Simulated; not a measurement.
P6_3mc: 3 crystals compared

All 3 crystals share space group P6_3mc (No. 186) and the same kinds of sites, 4 atoms in the primitive cell. They are database entries and needn't be the stable phases. The set is a selection: crystals with unstable modes on a coarse mesh or in a metal were left out. Cells are relaxed by PAW under the functional.

Quantity: harmonic phonons by finite displacements (no LO-TO term; negative means unstable), on a 1×1×1 q mesh. Level: PBEsol, all-electron LAPW, scalar-relativistic.

```
crystal     cell (conventional)  k mesh  smearing (eV)
    CuI  a = 4.188, c = 6.895 Å   6×6×4           none
    AgI  a = 4.559, c = 7.454 Å   6×6×4           none
   MgSe  a = 4.220, c = 6.785 Å   6×6×4           none
```

Problem. Rank them by lowest optical at Γ, lowest first.
A. MgSe
B. CuI
C. AgI

Solution. C (20.2 cm⁻¹), B (36.6 cm⁻¹), A (54.1 cm⁻¹).

All values:

| crystal | highest mode (cm⁻¹) | lowest optical at Γ (cm⁻¹) |
| --- | --- | --- |
| CuI | 154 | 36.6 |
| AgI | 124 | 20.2 |
| MgSe | 288 | 54.1 |

Caveats: zone-boundary modes aren't tested.

Cost: 3 of the runs behind this (PBEsol phonon) took 3.1 to 13 min of wall time each, on one thread of AMD EPYC 9R45 (Zen 5) or Arm Neoverse V1. Launch command: `dft run input.yaml --threads 1 --pin off --max-ram 3072MiB --backend cpu --events-out ev --progress --plain --runs-dir out`. The hosts were shared with other jobs. The program was a development build.
